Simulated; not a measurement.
The system is Nb.

```
Nb
1.0
     0.00000    2.11500    2.11500
     2.11500    0.00000    2.11500
     2.11500    2.11500    0.00000
Nb
1
Direct
  0.00000 0.00000 0.00000
```

This isn't the form of Nb at room conditions, which is bcc.

Program: an electronic-structure code. Alike in all runs: task band structure; potentials or basis all-electron LAPW, scalar-relativistic; no spin polarisation; cell as given; k mesh 11 × 11 × 11; cutoff (eV) 200; smearing fermi-dirac 0.05 eV; basis error allowed 0.001 eV/atom.

Task: Order these runs on this cell by their pressure, lowest first.
A. level r2SCAN
B. level PBEsol
C. level LDA

Result: C (-11.0 GPa), B (-7.4 GPa), A (-2.5 GPa).

Run times: 3 timed runs behind this took 4.2 to 5.2 s of wall time each, on one thread of AMD EPYC 7R13 (Zen 3). The hosts were shared, and the program was a development build.
